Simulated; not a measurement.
K₂TiSi₃O₉ — electric field gradients

The cell is a Materials Project structure (computed, not necessarily an observed phase), atoms as given.

```yaml
crystal:
  lattice:
    - [6.87020, 0.00000, 0.00000]
    - [-3.43510, 5.94976, 0.00000]
    - [0.00000, 0.00000, 10.07937]
  atoms:
    - { symbol: K, position: [0.66667, 0.33333, 0.55736] }
    - { symbol: K, position: [0.33333, 0.66667, 0.05736] }
    - { symbol: K, position: [0.66667, 0.33333, 0.94264] }
    - { symbol: K, position: [0.33333, 0.66667, 0.44264] }
    - { symbol: Ti, position: [0.00000, 0.00000, 0.50000] }
    - { symbol: Ti, position: [0.00000, 0.00000, 0.00000] }
    - { symbol: Si, position: [0.75229, 0.12941, 0.25000] }
    - { symbol: Si, position: [0.62288, 0.75229, 0.75000] }
    - { symbol: Si, position: [0.12941, 0.37712, 0.75000] }
    - { symbol: Si, position: [0.87059, 0.62288, 0.25000] }
    - { symbol: Si, position: [0.37712, 0.24771, 0.25000] }
    - { symbol: Si, position: [0.24771, 0.87059, 0.75000] }
    - { symbol: O, position: [0.22311, 0.97785, 0.88743] }
    - { symbol: O, position: [0.24527, 0.22311, 0.38743] }
    - { symbol: O, position: [0.97785, 0.75473, 0.38743] }
    - { symbol: O, position: [0.02215, 0.24527, 0.88743] }
    - { symbol: O, position: [0.75473, 0.77689, 0.88743] }
    - { symbol: O, position: [0.77689, 0.02215, 0.38743] }
    - { symbol: O, position: [0.77689, 0.02215, 0.11257] }
    - { symbol: O, position: [0.75473, 0.77689, 0.61257] }
    - { symbol: O, position: [0.02215, 0.24527, 0.61257] }
    - { symbol: O, position: [0.97785, 0.75473, 0.11257] }
    - { symbol: O, position: [0.24527, 0.22311, 0.11257] }
    - { symbol: O, position: [0.22311, 0.97785, 0.61257] }
    - { symbol: O, position: [0.08145, 0.59322, 0.75000] }
    - { symbol: O, position: [0.48823, 0.08145, 0.25000] }
    - { symbol: O, position: [0.59322, 0.51177, 0.25000] }
    - { symbol: O, position: [0.40678, 0.48823, 0.75000] }
    - { symbol: O, position: [0.51177, 0.91855, 0.75000] }
    - { symbol: O, position: [0.91855, 0.40678, 0.25000] }
```

Atoms are numbered from 1 in the order listed; like atoms form one site, named after its first atom.

The numbers come from a DFT calculation (r2SCAN, plane waves and PAW, scalar-relativistic, 500 eV cutoff, Γ-centred 4×4×2 k-points, Fermi–Dirac smearing 0.02 eV).

Conventions: |V_zz| ≥ |V_yy| ≥ |V_xx|, η = (V_xx − V_yy)/V_zz, C_Q = eQV_zz/h. Directions are in the Cartesian axes of the cell vectors above, for the atom listed; none is given where the gradient is under 0.02 or η is above 0.95.

```json
{"site": "K", "first atom": "1", "first shell": "12 O at 2.85–3.46 Å", "V_zz (10²¹ V/m²)": "2.74", "η": "0.00", "direction of V_zz (x, y, z)": "0.00 0.00 1.00"}
{"site": "Ti", "first atom": "5", "first shell": "6 O at 1.97 Å", "V_zz (10²¹ V/m²)": "-1.03", "η": "0.00", "direction of V_zz (x, y, z)": "0.00 0.00 1.00"}
{"site": "Si", "first atom": "7", "first shell": "4 O at 1.62–1.67 Å", "V_zz (10²¹ V/m²)": "3.29", "η": "0.93", "direction of V_zz (x, y, z)": "0.83 0.56 0.00"}
{"site": "O13", "first atom": "13", "first shell": "1 Si at 1.62 Å, 1 Ti at 1.97 Å, angle 142°; also 2 K at 2.85–3.11 Å", "V_zz (10²¹ V/m²)": "5.79", "η": "0.14", "direction of V_zz (x, y, z)": "-0.44 0.30 0.84"}
{"site": "O25", "first atom": "25", "first shell": "2 Si at 1.66–1.67 Å, angle 134°; also 2 K at 3.16 Å", "V_zz (10²¹ V/m²)": "8.00", "η": "0.41", "direction of V_zz (x, y, z)": "-0.28 0.96 0.00"}
```

An axis of threefold or higher order runs through K and Ti, so V_zz lies along it and η is zero. At O13 V_zz points along the shorter of its two bonds, to Si (within 9°). At O25 V_zz runs parallel to the line that joins its two neighbours (within 1°).

At this cell the principal stresses reach 5 GPa in size with r2SCAN, which can matter for small gradients. The largest force is 0.4 eV/Å, so the atoms aren't at the calculated equilibrium and relaxing them would move these values.

A run of the calculation behind this (30 atoms in its input) took 74 s (wall time) on one thread of Arm Neoverse V2. Launch command: `dft run input.yaml --threads 1 --pin off --max-ram 2560MiB --backend cpu --events-out ev --progress --plain --runs-dir out`. The host was shared, so the time is rough. The program was a development build.
